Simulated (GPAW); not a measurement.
Write an ASE script for GPAW 26.7.0 that does the following.

* Task: equation of state
* Functional: RPBE
* Dispersion: D4
* Potentials or basis: the program's PAW data sets (release 1.2.1) made for this functional
* Cutoff: 600 eV
* Basis: pw
* k mesh: 11 × 11 × 11
* Occupations: fermi-dirac, width 0.05 eV
* Spin: no spin polarisation
* Maxiter: 150
* Eos scales: [0.94, 0.96, 0.98, 1.0, 1.02, 1.04, 1.06]

Crystal: Al.

```
CELL_PARAMETERS angstrom
0.00000 2.02481 2.02481
2.02481 0.00000 2.02481
2.02481 2.02481 0.00000
ATOMIC_POSITIONS crystal
Al 0.00000 0.00000 0.00000
```

One way to write it, as run:

run.py

```python
from ase import Atoms
from ase.calculators.mixing import SumCalculator
from ase.eos import EquationOfState
from ase.io import Trajectory
from ase.units import GPa
from dftd4.ase import DFTD4
from gpaw import GPAW, PW

atoms = Atoms(['Al'],
              cell=[[0.0, 2.024805, 2.024805],
                    [2.024805, 0.0, 2.024805],
                    [2.024805, 2.024805, 0.0]],
              scaled_positions=[[0.0, 0.0, 0.0]],
              pbc=True)

traj = Trajectory('eos.traj', 'w')
volumes, energies = [], []
for x in [0.94, 0.96, 0.98, 1.0, 1.02, 1.04, 1.06]:
    a = atoms.copy()
    a.set_cell(atoms.cell * x**(1 / 3), scale_atoms=True)
    calc = GPAW(mode=PW(600),
                xc='RPBE',
                kpts={'size': (11, 11, 11), 'gamma': True},
                occupations={'name': 'fermi-dirac', 'width': 0.05},
                nbands=7,
                convergence={'density': 1e-05, 'energy': 1e-05},
                maxiter=150,
                txt=f'eos-{x:.2f}.txt')
    a.calc = SumCalculator([calc, DFTD4(method='rpbe')])
    energies.append(a.get_potential_energy())
    volumes.append(a.get_volume())
    p = -a.get_stress()[:3].mean() / GPa
    calc.write(f'eos-{x:.2f}.gpw')
    traj.write(a)
    print(f'{x:.2f} {volumes[-1]:10.4f} A^3 {energies[-1]:14.6f} eV {p:9.3f} GPa', flush=True)

v0, e0, B = EquationOfState(volumes, energies, eos='birchmurnaghan').fit()
print(f'V0 = {v0:.4f} A^3, E0 = {e0:.6f} eV, B0 = {B / GPa:.2f} GPa')
```

Potentials or basis: the program's PAW data sets (release 1.2.1) made for this functional, pw.

Run with:

```sh
$ OMP_NUM_THREADS=1 python run.py
```

Results of the run:

| Quantity | Value |
| --- | --- |
| Equilibrium volume | 15.64 Å³/atom (rough: see the caveat) |
| Bulk modulus | 92 GPa (rough) |

Caveat: the minimum lies near or beyond the end of the volumes run.

Wall time 20 s on 1 thread of AMD EPYC 9R45 96-Core Processor (Zen 5), on a shared host, peak memory 0.18 GiB.
